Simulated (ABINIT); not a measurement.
# Pd (Fm-3m) in ABINIT: settings compared, part 2 of 2

ABINIT 10.8.3 (patched build). Earlier steps stand in the parts before.

### Step 5. Band structure, revPBE

File run.abi:

```
# Datasets: ground state, then fixed potential
ndtset 2

# Pseudopotentials
pp_dirpath "./"
pseudos "Pd.GGA_PBE-JTH.xml"

# Structure
acell 3*1.0
rprim
     0.0000000000     3.6783519016     3.6783519016
     3.6783519016     0.0000000000     3.6783519016
     3.6783519016     3.6783519016     0.0000000000
ntypat 1
znucl 46
natom 1
typat 1
xred
     0.0000000000     0.0000000000     0.0000000000

# Plane-wave basis
ecut 625.861884 eV
pawecutdg 45.0

# Exchange and correlation
ixc 14

# Bands and occupations
occopt 3
tsmear 0.00183747

# SCF cycle
nstep 100

# Output
iomode 3
prtwf 0
prteig 0
prtebands 0
enunit 1
prtden1 1
prtvha1 1
prtvclmb1 1
prtpot1 1

# Dataset 1
kptopt1 1
ngkpt1 12 12 12
nshiftk1 1
shiftk1 0.0 0.0 0.0
nband1 13
tolvrs1 1.0e-9

# Dataset 2: bands along G-X-W-K-G-L-U-W-L-K
iscf2 -2
getden2 1
nband2 17
nbdbuf2 2
tolwfr2 1.0e-12
kptopt2 -9
ndivsm2 8
prteig2 1
prtvol2 -3
kptbounds2
     0.0000000000     0.0000000000     0.0000000000
     0.5000000000     0.0000000000     0.5000000000
     0.5000000000     0.2500000000     0.7500000000
     0.3750000000     0.3750000000     0.7500000000
     0.0000000000     0.0000000000     0.0000000000
     0.5000000000     0.5000000000     0.5000000000
     0.6250000000     0.2500000000     0.6250000000
     0.5000000000     0.2500000000     0.7500000000
     0.5000000000     0.5000000000     0.5000000000
     0.3750000000     0.3750000000     0.7500000000
```

Potentials or basis: JTH PAW PBE v2.0.

Launch:

```sh
$ abinit run.abi > log 2>&1
```

run.abo:

```text
.Version 10.8.3 of ABINIT
 DATASET    1 : space group Fm -3 m (#225); Bravais cF (face-center cubic)
================================================================================
 Values of the parameters that define the memory need for DATASET  1.
     intxc =       0    ionmov =       0      iscf =      17    lmnmax =      18
     lnmax =       6     mgfft =      24  mpssoang =       3    mqgrid =    3001
     natom =       1  nloc_mem =       2    nspden =       1   nspinor =       1
    nsppol =       1      nsym =      48    n1xccc =       1    ntypat =       1
    occopt =       3   xclevel =       2
       mpw =         534          nfft =       13824          nkpt =          72
 PAW method is used; the additional fine FFT grid is defined by:
   mgfftf=        32    nfftf =     32768
================================================================================
================================================================================

 DATASET    2 : space group Fm -3 m (#225); Bravais cF (face-center cubic)
================================================================================
 Values of the parameters that define the memory need for DATASET  2.
     intxc =       0    ionmov =       0      iscf =      -2    lmnmax =      18
     lnmax =       6     mgfft =      24  mpssoang =       3    mqgrid =    3001
     natom =       1  nloc_mem =       2    nspden =       1   nspinor =       1
    nsppol =       1      nsym =      48    n1xccc =       1    ntypat =       1
    occopt =       3   xclevel =       2
       mpw =         535          nfft =       13824          nkpt =         139
 PAW method is used; the additional fine FFT grid is defined by:
   mgfftf=        32    nfftf =     32768
================================================================================
================================================================================

--------------------------------------------------------------------------------
------------- Echo of variables that govern the present computation ------------
--------------------------------------------------------------------------------
 -outvars: echo values of preprocessed input variables --------
            acell      1.0000000000E+00  1.0000000000E+00  1.0000000000E+00 Bohr
              amu      1.06420000E+02
             ecut      2.30000000E+01 Hartree
           enunit           1
           getden1          0
           getden2          1
             iscf1         17
             iscf2         -2
              ixc          14
           jdtset        1    2
           kptopt1          1
           kptopt2         -9
         kptrlatt       12    0    0      0   12    0      0    0   12
          kptrlen1     6.24237018E+01
          kptrlen2     3.00000000E+01
            natom           1
            nband1         13
            nband2         17
           nbdbuf1          0
           nbdbuf2          2
           ndtset           2
           ndivsm1          0
           ndivsm2          8
            ngfft          24      24      24
          ngfftdg          32      32      32
             nkpt1         72
             nkpt2        139
            nstep         100
[... 275 lines left out ...]
  7.66E-13  5.96E-13  8.25E-13  4.66E-13  8.06E-13  6.08E-13  6.89E-13  3.91E-13
  2.84E-13  9.67E-13  7.97E-13  7.78E-14  7.05E-13  3.78E-13  7.59E-13  3.72E-12
  1.08E-10
 -2.6589E+00 -1.3913E+00 -1.3913E+00 -1.3913E+00  1.7113E-01  3.2937E-01
  3.2937E-01  3.2937E-01  3.8854E-01  3.8854E-01  1.0616E+00  1.2388E+00
  1.2388E+00  1.2388E+00  1.4283E+00  1.5483E+00  1.5483E+00
 Non-SCF case, kpt    2 (  0.02174  0.00000  0.02174), residuals and eigenvalues=
  5.16E-13  7.49E-13  6.59E-13  9.06E-13  8.06E-13  9.92E-13  8.92E-13  9.34E-13
  6.12E-13  6.33E-13  6.91E-13  3.55E-13  6.20E-13  9.90E-13  8.18E-13  2.66E-12
  1.66E-05
[... 948 lines left out ...]
 Non-SCF case, kpt  138 (  0.38393  0.38393  0.73214), residuals and eigenvalues=
  2.74E-13  7.62E-13  5.07E-13  8.24E-13  5.16E-13  8.79E-13  8.78E-13  5.21E-13
  2.71E-13  7.08E-13  7.54E-13  5.25E-13  6.94E-13  9.88E-13  3.15E-13  4.57E-13
  3.96E-13
 -2.6563E+00 -1.4029E+00 -1.4004E+00 -1.3956E+00  2.6244E-01  2.8603E-01
  3.5551E-01  3.9426E-01  4.2591E-01  7.0349E-01  7.1827E-01  8.3728E-01
  1.0331E+00  1.1741E+00  1.4901E+00  1.5240E+00  1.5635E+00
 Non-SCF case, kpt  139 (  0.37500  0.37500  0.75000), residuals and eigenvalues=
  4.86E-13  5.05E-13  5.40E-13  4.90E-13  3.42E-13  6.80E-13  2.12E-13  7.63E-13
  2.66E-13  5.77E-13  4.67E-13  7.14E-13  2.98E-13  3.69E-13  3.05E-13  1.70E-12
  2.29E-12
 -2.6563E+00 -1.4031E+00 -1.4001E+00 -1.3958E+00  2.5955E-01  2.8141E-01
  3.6186E-01  3.9856E-01  4.2770E-01  6.9715E-01  7.3210E-01  8.3055E-01
  1.0195E+00  1.1794E+00  1.4654E+00  1.5299E+00  1.5816E+00

--- !ResultsGS
iteration_state: {dtset: 2, }
comment   : Summary of ground state results
lattice_vectors:
- [  0.0000000,   3.6783519,   3.6783519, ]
- [  3.6783519,   0.0000000,   3.6783519, ]
- [  3.6783519,   3.6783519,   0.0000000, ]
lattice_lengths: [   5.20198,    5.20198,    5.20198, ]
lattice_angles: [ 60.000,  60.000,  60.000, ] # degrees, (23, 13, 12)
lattice_volume:   9.9538209E+01
convergence: {deltae:  0.000E+00, res2:  0.000E+00, residm:  9.996E-13, diffor:  0.000E+00, }
etotal    :  -1.28726817E+02
entropy   :   0.00000000E+00
fermie    :   4.33029433E-01
cartesian_stress_tensor: null
pressure_GPa: null
xred      :
- [  0.0000E+00,   0.0000E+00,   0.0000E+00, Pd]
cartesian_forces: null
force_length_stats: {min: null, max: null, mean: null, }
...

 Integrated electronic density in atomic spheres:
 ------------------------------------------------
 Atom  Sphere_radius  Integrated_density
    1        2.51165         16.92098296

================================================================================

 ----iterations are completed or convergence reached----

 Mean square residual over all n,k,spin=   62.650E-14; max=  99.958E-14
 reduced coordinates (array xred) for    1 atoms
       0.000000000000      0.000000000000      0.000000000000

 cartesian coordinates (angstrom) at end:
    1      0.00000000000000     0.00000000000000     0.00000000000000
 length scales=  1.000000000000  1.000000000000  1.000000000000 bohr
              =  0.529177210544  0.529177210544  0.529177210544 angstroms
 Eigenvalues (   eV  ) for nkpt= 139  k points:
 kpt#   1, nband= 17, wtk=  1.00000, kpt=  0.0000  0.0000  0.0000 (reduced coord)
 -72.35301  -37.85917  -37.85917  -37.85917    4.65660    8.96265    8.96265    8.96265
  10.57284   10.57284   28.88650   33.70939   33.70939   33.70939   38.86615   42.13243
  42.13243
 kpt#   2, nband= 17, wtk=  1.00000, kpt=  0.0217  0.0000  0.0217 (reduced coord)
 -72.35267  -37.86108  -37.85990  -37.85990    4.68018    8.94973    8.97311    8.97311
  10.55948   10.57786   28.91232   33.60484   33.69831   33.69831   39.03939   42.00854
  42.08122
 kpt#   3, nband= 17, wtk=  1.00000, kpt=  0.0435  0.0000  0.0435 (reduced coord)
 -72.35166  -37.86674  -37.86205  -37.86205    4.75057    8.91138    9.00442    9.00442
  10.51999   10.59285   28.98902   33.32907   33.66127   33.66127   39.51970   41.68559
  41.77713
 kpt#   4, nband= 17, wtk=  1.00000, kpt=  0.0652  0.0000  0.0652 (reduced coord)
 -72.35000  -37.87604  -37.86559  -37.86559    4.86666    8.84885    9.05643    9.05643
  10.45613   10.61759   29.11437   32.95750   33.58707   33.58707   40.22625   41.26495
  41.26735
 kpt#   5, nband= 17, wtk=  1.00000, kpt=  0.0870  0.0000  0.0870 (reduced coord)
[... 525 lines left out ...]
  11.56654   18.29695   19.37655   23.98380   28.97947   31.56928   41.11104   41.21518
  42.35991
 kpt# 137, nband= 17, wtk=  1.00000, kpt=  0.3929  0.3929  0.7143 (reduced coord)
 -72.28361  -38.17429  -38.10215  -37.97217    7.22452    7.91346    9.50681   10.57164
  11.56748   18.80165   19.44776   23.28144   28.52979   31.77262   41.12956   41.29977
  42.17394
 kpt# 138, nband= 17, wtk=  1.00000, kpt=  0.3839  0.3839  0.7321 (reduced coord)
 -72.28265  -38.17448  -38.10565  -37.97733    7.14124    7.78329    9.67386   10.72848
  11.58962   19.14298   19.54515   22.78349   28.11330   31.94787   40.54654   41.47137
  42.54436
 kpt# 139, nband= 17, wtk=  1.00000, kpt=  0.3750  0.3750  0.7500 (reduced coord)
 -72.28204  -38.18136  -38.09980  -37.98177    7.06265    7.65744    9.84659   10.84529
  11.63832   18.97047   19.92147   22.60040   27.74105   32.09393   39.87424   41.63003
  43.03852

== END DATASET(S) ==============================================================
================================================================================

 -outvars: echo values of variables after computation  --------
            acell      1.0000000000E+00  1.0000000000E+00  1.0000000000E+00 Bohr
           etotal1    -1.2872681727E+02
            fcart1    -0.0000000000E+00 -0.0000000000E+00 -0.0000000000E+00
            rprim      0.0000000000E+00  3.6783519016E+00  3.6783519016E+00
                       3.6783519016E+00  0.0000000000E+00  3.6783519016E+00
                       3.6783519016E+00  3.6783519016E+00  0.0000000000E+00
           strten1    -3.4266037294E-04 -3.4266037294E-04 -3.4266037294E-04
                       0.0000000000E+00  0.0000000000E+00  0.0000000000E+00
 Calculation completed.
```

What came out:

```
Free energy                                           : -3502.8351 eV
Pressure                                              : 10.1 GPa
Band gap on the k mesh                                : none (metal or under the smearing width)
Valence electrons inside the program's atomic spheres : Pd 16.92 (radii [1.3291] Å)
```

Levels at the corners of the path, in eV from the Fermi level:
| point | band 5 | band 6 | band 7 | band 8 | band 9 | band 10 | band 11 | band 12 | band 13 | band 14 |
| --- | --- | --- | --- | --- | --- | --- | --- | --- | --- | --- |
| Γ | -7.13 | -2.82 | -2.82 | -2.82 | -1.21 | -1.21 | 17.10 | 21.93 | 21.93 | 21.93 |
| X | -5.38 | -5.10 | -0.04 | 0.31 | 0.31 | 3.45 | 10.74 | 13.26 | 13.26 | 21.34 |
| W | -4.31 | -3.35 | -3.35 | -1.31 | 0.31 | 8.98 | 8.98 | 10.37 | 11.62 | 25.67 |
| K | -4.72 | -4.13 | -1.94 | -0.94 | -0.15 | 7.19 | 8.14 | 10.82 | 15.96 | 20.31 |
| Γ | -7.13 | -2.82 | -2.82 | -2.82 | -1.21 | -1.21 | 17.10 | 21.93 | 21.93 | 21.93 |
| L | -5.28 | -2.87 | -2.87 | -0.01 | -0.01 | 1.11 | 7.33 | 16.48 | 21.11 | 21.11 |
| U | -4.72 | -4.13 | -1.94 | -0.94 | -0.15 | 7.19 | 8.14 | 10.82 | 15.96 | 20.31 |
| W | -4.31 | -3.35 | -3.35 | -1.31 | 0.31 | 8.98 | 8.98 | 10.37 | 11.62 | 25.67 |
| L | -5.28 | -2.87 | -2.87 | -0.01 | -0.01 | 1.11 | 7.33 | 16.48 | 21.11 | 21.11 |
| K | -4.72 | -4.13 | -1.94 | -0.94 | -0.15 | 7.19 | 8.14 | 10.82 | 15.96 | 20.31 |

Caveat: the PAW data sets were made with another functional, which shifts forces and pressure a little.

### Step 6. Equation of state, PBE

File run.abi:

```
ndtset 7
getwfk -1
scalecart1 3*0.9795861087
scalecart2 3*0.9864848297
scalecart3 3*0.9932883884
scalecart4 3*1.0000000000
scalecart5 3*1.0066227096
scalecart6 3*1.0131594038
scalecart7 3*1.0196128224

pp_dirpath "./"
pseudos "Pd.GGA_PBE-JTH.xml"

acell 3*1.0
rprim
     0.0000000000     3.6783519016     3.6783519016
     3.6783519016     0.0000000000     3.6783519016
     3.6783519016     3.6783519016     0.0000000000
ntypat 1
znucl 46
natom 1
typat 1
xred
     0.0000000000     0.0000000000     0.0000000000

ecut 29.0
pawecutdg 51.0

kptopt 1
ngkpt 12 12 12
nshiftk 1
shiftk 0.0 0.0 0.0

ixc 11

nband 13
occopt 3
tsmear 0.05 eV

nstep 100
tolvrs 1.0e-9

iomode 3
prtwf 1
prtden 0
prteig 0
prtebands 0
enunit 1
```

Potentials or basis: JTH PAW PBE v2.0.

Launch:

```sh
$ abinit run.abi > log 2>&1
```

Results (log left out):

```yaml
Equilibrium_volume: 15.28 Å³/atom
Bulk_modulus: 169 GPa
Pressure_derivative_of_the_bulk_modulus: 5.3
```

Energy against volume, from the lowest point:
```csv
volume (Å³/atom),energy (meV/atom)
13.865,85.20
14.160,51.07
14.455,26.55
14.750,10.44
15.045,1.86
15.340,0.00
15.635,3.92
```

Caveat: pressures at fixed basis lie under the slope of the energies. PBE usually gives volumes a little too large and moduli too small.

### Step 7. Summary

| task | level | potentials or basis | cutoff (eV) | fine-grid cutoff | gap on the mesh (eV) | pressure (GPa) |
| --- | --- | --- | --- | --- | --- | --- |
| equation of state | rPW86PBE | JTH PAW PBE v2.0 | 626 | 1224.51 eV | - | - |
| band structure | LDA-Teter | JTH PAW LDA v2.0 | 626 | 1224.51 eV | none | -8.7 |
| band structure | LDA-PZ | PseudoDojo NC SR LDA v0.4.1 standard | 1116 | - | none | -8.7 |
| band structure | revPBE | JTH PAW PBE v2.0 | 626 | 1224.51 eV | none | 10.1 |
| equation of state | PBE | JTH PAW PBE v2.0 | 789 | 1387.78 eV | - | - |

Alike in all rows: no spin polarisation; cell as given; k mesh 12 × 12 × 12; smearing fermi-dirac 0.05 eV.

Caveats: pressures at fixed basis lie under the slope of the energies (some runs); the PAW data sets were made with another functional, which shifts forces and pressure a little (some runs); the minimum lies near or beyond the end of the volumes run (some runs).

Absolute energies hang on the potentials; compare differences alone.
